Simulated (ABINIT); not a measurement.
## SnS in ABINIT: convergence with k mesh

Crystal: SnS.

```
CELL_PARAMETERS angstrom
0.00000 2.90000 2.90000
2.90000 0.00000 2.90000
2.90000 2.90000 0.00000
ATOMIC_POSITIONS crystal
Sn 0.50000 0.50000 0.50000
S 0.00000 0.00000 0.00000
```

Measurements of this composition are mostly on another form, of space group No. 62.

| Quantity | Value |
| --- | --- |
| Program | ABINIT 10.8.3 (patched build) |
| Task | single point |
| Functional | PBEsol |
| Potentials or basis | JTH PAW PBE v2.0 sp |
| Cutoff | 599 eV |
| k mesh | 2 × 2 × 2 |
| Occupations | gaussian, width 0.1 eV |
| Spin | no spin polarisation |

These are the settings of the first run; the series varies k mesh, with any setting tied to it.

Hardware: 1 thread of Arm Neoverse V2, on a shared host.

| k mesh | energy less the tightest run, at zero smearing (meV/atom) | pressure (GPa) | SCF cycles | CPU time (s) | peak memory (GiB) |
| --- | --- | --- | --- | --- | --- |
| 2 × 2 × 2 | 505.19 | -5.46 | 10 | 6.7 | 0.11 |
| 4 × 4 × 4 | -29.29 | -3.54 | 10 | 8.6 | 0.11 |
| 5 × 5 × 5 | -19.97 | -2.24 | 9 | 8.8 | 0.11 |
| 6 × 6 × 6 | -12.21 | -2.34 | 9 | 10 | 0.11 |
| 7 × 7 × 7 | -4.77 | -1.92 | 9 | 12 | 0.12 |
| 8 × 8 × 8 | -3.91 | -1.97 | 11 | 17 | 0.12 |
| 10 × 10 × 10 | -0.99 | -1.84 | 9 | 21 | 0.14 |
| 12 × 12 × 12 | 0.00 | -1.80 | 9 | 28 | 0.15 |

Against the tightest run, the energy stays within 1 meV/atom from 10 × 10 × 10 on; the pressure stays within 0.1 GPa from 10 × 10 × 10 on. Meshes of other sizes hit other points, so gaps and Fermi surfaces needn't settle smoothly. The tightest run that finished is the yardstick and may itself not be fully converged.

Caveat, for the tightest run too: the PAW data sets were made with another functional, which shifts forces and pressure a little; spin-orbit coupling is left out, which moves the levels of the heavy elements; this set keeps more shells in the core, which shifts pressures and gaps.
